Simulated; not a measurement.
**SnAs**

```
CELL_PARAMETERS angstrom
0.00000 2.84050 2.84050
2.84050 0.00000 2.84050
2.84050 2.84050 0.00000
ATOMIC_POSITIONS crystal
Sn 0.00000 0.00000 0.00000
As 0.50000 0.50000 0.50000
```

Atoms are numbered in the order listed.

The cell is COD entry 9008723, as deposited and not checked against the literature; nothing was relaxed. It differs from other determinations.

Spin–orbit coupling is left out, though it moves levels of the heavy atoms by tenths of an eV or more.

All numbers are computed: DFT, PBE, all-electron LAPW, scalar-relativistic; DFT, PBE, PAW with the program's default frozen-core files, scalar-relativistic.

For LAPW: a Γ-centred 11×11×11 k mesh, Fermi–Dirac smearing of 0.05 eV, basis error target 0.5 meV/atom, no spin polarisation. PAW takes a cutoff of 420 eV at this cell. The runs share mesh, smearing and spin set-up. Values come from LAPW unless marked.

```
Density of states at the Fermi level (0.2 eV bin) : 0.78 states/eV per cell
Bader charges (from the PAW run)                  : Sn1 +0.69, As2 -0.69 e
Volume per atom                                   : 22.92 Å³
```

Question: Band gap: what does the calculation give?

Answer: none: with an odd electron count and no spin polarisation the bands can't all be full, a metal in this set-up (spin order or a larger cell could open a gap).

Question: Give the computed value. Pressure at this cell.

Answer: 4.75 GPa.

Question: Give the computed value. Löwdin charges (with 0.05 e of the cell spilling out of the atomic basis, so their sizes and signs hang on that basis).

Answer: Sn1 0.29, As2 -0.24 e.

Of two timed runs behind this (inputs of 2 atoms), the shorter took 14 s of wall time and the longer 21 s, on one thread (processor not recorded). Launch command: `dft run input.yaml --threads 1 --pin off --max-ram 2048MiB --backend cpu --events-out ev --progress --plain --runs-dir out`. The program was a development build.
